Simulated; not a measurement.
**InBi under changes of volume**

One of the cells (29.752 Å³/atom); the others are scaled copies at fixed shape and fractional positions:

```xyz
4
Lattice="4.9589 0.0000 0.0000 0.0000 4.9589 0.0000 0.0000 0.0000 4.8396" Properties=species:S:1:pos:R:3 pbc="T T T"
Bi    2.4794    0.0000    2.9434
Bi    0.0000    2.4794    1.8962
In    2.4794    2.4794    0.0000
In    0.0000    0.0000    0.0000
```

| Property | Result |
| --- | --- |
| Program | unnamed code |
| Functional | PBEsol |
| Potentials or basis | built-in PAW |
| Cutoff | 420 eV (not typed: the program's choice for these potentials) |
| k mesh | 6 × 6 × 6 |
| Occupations | fermi-dirac, width 0.05 eV |
| Spin | no spin polarisation |

| volume (Å³/atom) | energy over the lowest point (meV/atom) | pressure (GPa) | largest force (eV/Å) |
| --- | --- | --- | --- |
| 27.967 | 9.51 | 2.5 | 0.230 |
| 28.562 | ? | ? | ? |
| 29.157 | 0.00 | 0.2 | 0.087 |
| 29.752 | 1.34 | -0.8 | 0.024 |
| 30.347 | 6.13 | -1.7 | 0.034 |
| 30.942 | 13.99 | -2.5 | 0.086 |
| 31.537 | 24.57 | -3.2 | 0.134 |

Task: What does the run at 28.562 Å³/atom give?

Result: Energy over the lowest point 2.55 meV/atom; pressure 1.3 GPa; largest force 0.155 eV/Å.

Worked out: A Birch-Murnaghan fit of order 3 (a polynomial in V^(-2/3)) to the other rows has its minimum at 29.24 Å³/atom with B0 = V·E''(V) = 51 GPa and B' = 4.9 at fixed shape and positions, which overstates the stiffness. It gives 2.56 meV/atom at 28.562 Å³/atom, against the run's 2.55, and -dE/dV = 1.3 GPa, against 1.3.

Energies are extrapolated to zero smearing.

Caveats: the PAW data sets come from PBE, with cores solved anew for the run's functional, which leaves a small shift of forces and pressure.

Timing: 7 timed runs behind this (PBEsol single point; inputs of 4 atoms) needed 2.3 to 3 s of wall time each (median 2.5 s), on 2 threads of Intel Xeon Platinum 8581C (Emerald Rapids). Launch command: `dft run input.yaml --threads 2 --pin off --max-ram 5120MiB --backend cpu --events-out ev --progress --plain --runs-dir out`. The hosts were shared, and the program was a development build.
